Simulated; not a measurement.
CrCuSe2:

```
Se Cu Cr
1.0
     1.83800    1.06117    6.45667
    -1.83800    1.06117    6.45667
     0.00000   -2.12234    6.45667
Se Cu Cr
2 1 1
Cartesian
  0.0000 0.0000 5.0556
  0.0000 0.0000 14.3144
  0.0000 0.0000 16.5807
  0.0000 0.0000 0.0000
```

Program: an electronic-structure code. Alike in all runs: task band structure; potentials or basis all-electron LAPW, scalar-relativistic; spin collinear, ferromagnetic start; cell as given; k mesh 9 × 9 × 9; cutoff (eV) 351; smearing fermi-dirac 0.05 eV; basis error allowed 0.002 eV/atom.

Task: Order these runs on this cell by their pressure, lowest first.
A. level PBEsol
B. level LDA
C. level r2SCAN

Result: B (-5.9 GPa), A (-2.7 GPa), C (0.9 GPa).

Caveats: only a ferromagnetic start was run, and an antiferromagnetic order may lie lower in energy.

Not every run made on this cell is shown here.

Run times: 3 timed runs behind this (inputs of 4 atoms) needed 3.4 to 4.3 min of wall time each, on 4 threads of Intel Xeon at 2.5 GHz (Skylake/Cascade Lake). The hosts were shared, and the program was a development build.
